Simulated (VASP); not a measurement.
Here is a VASP 6.6.1 calculation.

File INCAR:

```
ADDGRID = F ; ALGO = Normal
EDIFF = 1E-8 ; ENCUT = 900
GGA = CA ; ISIF = 2
ISMEAR = 1 ; LASPH = T
LCHARG = F ; LREAL = F
LWAVE = F ; NBANDS = 18
NELM = 100 ; PREC = Accurate
SIGMA = 0.1
```

File KPOINTS:

```
k-points
0
Gamma
  17 17 17
```

Contents of POSCAR:

```
ZrCu
1.0
    3.2526642500      0.0000000000      0.0000000000
    0.0000000000      3.2526642500      0.0000000000
    0.0000000000      0.0000000000      3.2526642500
Zr Cu
1 1
Direct
    0.5000000000      0.5000000000      0.5000000000
    0.0000000000      0.0000000000      0.0000000000
```

Potentials or basis: VASP PAW LDA potentials, release 64 (Zr_sv, Cu).

Run with:

```bash
$ cat potpaw_LDA.64/Zr_sv/POTCAR potpaw_LDA.64/Cu/POTCAR > POTCAR
$ mpirun -np 1 vasp_std > vasp.out
```

Problem. Estimate the pressure.

Solution. -6.7 GPa.

Problem. What does it give for the band gap on the k mesh?

Solution. None (metal or under the smearing width).

Timing: the LDA single point behind this (2 atoms in its input) took 69 s of wall time on one MPI rank of Intel Xeon 6975P-C (Granite Rapids). The host was shared with other jobs.
